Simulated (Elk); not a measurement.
**Si2Mo under changes of volume**

One of the cells (13.416 Å³/atom); the others are scaled copies at fixed shape and fractional positions:

```
CELL_PARAMETERS angstrom
-1.60000 1.60000 3.93050
1.60000 -1.60000 3.93050
1.60000 1.60000 -3.93050
ATOMIC_POSITIONS crystal
Mo 0.00000 0.00000 0.00000
Si 0.66700 0.66700 0.00000
Si 0.33300 0.33300 0.00000
```

| Quantity | Value |
| --- | --- |
| Program | Elk 11.2.3 (patched build) |
| Functional | PBEsol |
| Potentials or basis | APW+lo converged |
| rgkmax | 10 |
| k mesh | 12 × 12 × 12 |
| Occupations | fermi-dirac, width 0.05 eV |
| Spin | no spin polarisation |

```csv
volume (Å³/atom),energy over the lowest point (meV/atom),largest force (eV/Å)
12.611,23.12,0.226
12.879,7.16,0.261
13.148,0.00,0.294
13.416,0.73,0.325
13.684,8.52,0.354
13.953,?,?
14.221,42.47,0.406
```

Question: What does the run at 13.953 Å³/atom give?

Answer: Energy over the lowest point 22.66 meV/atom; largest force 0.381 eV/Å.

Worked out: A Birch-Murnaghan fit of order 3 (a polynomial in V^(-2/3)) to the other rows has its minimum at 13.25 Å³/atom with B0 = V·E''(V) = 222 GPa and B' = 4.4 at fixed shape and positions, which overstates the stiffness. It gives 22.69 meV/atom at 13.953 Å³/atom, against the run's 22.66.

Energies are extrapolated to zero smearing.

Caveats: forces at this basis size can be off by some per cent; some core charge leaks from the spheres.

Run times: 7 timed runs behind this (PBEsol equation of state; inputs of 3 atoms) needed 4.4 to 6.1 min of wall time each (median 4.7 min), on 4 threads of Arm Neoverse V1. Launch command: `OMP_NUM_THREADS=4 elk`. The hosts were shared with other jobs, which can slow a run.
